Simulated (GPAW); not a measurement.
Runs of GPAW 26.7.0 on SiO2. The structure is tetragonal, space group P4_2/mnm (No. 136). Conventional cell: a = 4.233 Å, b = 4.233 Å, c = 2.693 Å, α = 90.00°, β = 90.00°, γ = 90.00°. Si (site symmetry mmm) is surrounded by 6 O at 1.78 to 1.84 Å. O (site symmetry m2m) is surrounded by 3 Si at 1.78 to 1.84 Å. The cell comes from a database or a generator and needn't be the stable form of this composition.

```csv
task,level,potentials or basis,k mesh,band path,band points,gap on the mesh (eV),pressure (GPa),V0 of scaled cells (Å³/atom),B0 (GPa),largest force (eV/Å)
equation of state,PBEsol,"PAW data sets generated in the run's folder for this functional, pw",5 × 5 × 8,-,-,-,-,7.98,316,-
equation of state,PBE,"GPAW PAW data sets (gpaw-data 1.2.1), pw",6 × 6 × 10,-,-,-,-,8.15,(c),-
single point,TB-mBJ,"GPAW PAW data sets for LDA (gpaw-data 1.2.1), pw",6 × 6 × 8,-,-,6.84,-,-,-,-
band structure,PBEsol,"PAW data sets generated in the run's folder for this functional, pw",5 × 5 × 8,"GXMGZRAZ,XR,MA",60,5.02,-2.8,-,-,0.06
band structure,LDA,"the program's PAW data sets (release 1.2.1) made for this functional, pw",5 × 5 × 8,"GXMGZRAZ,XR,MA",60,(a),-10.0,-,-,(b)
```

Alike in all rows: no spin polarisation; cell as given; cutoff (eV) 800; smearing fermi-dirac 0.05 eV.

Q: Estimate the missing entries.

A: (a) 5.04; (b) 0.04; (c) 298.

Caveats: the cell was scaled at fixed shape and fractional positions, which overstates the stiffness of a crystal with free parameters, most of all of layers and chains (some runs); a model potential gives levels but no total energy (some runs); the PAW data sets were made with another functional, which shifts forces and pressure a little (some runs).

A k mesh can miss the band edges.

Wall times with 6 atoms in the input: LDA band structure, 76 s; PBEsol band structure, 1.7 min; TB-mBJ single point, 4.2 min; PBEsol equation of state, 6.6 min; PBE equation of state, 8.1 min. They ran on one thread of Arm Neoverse V2 or Intel Xeon Platinum 8488C (Sapphire Rapids). Each time covers all that its run computed. The hosts were shared with other jobs.
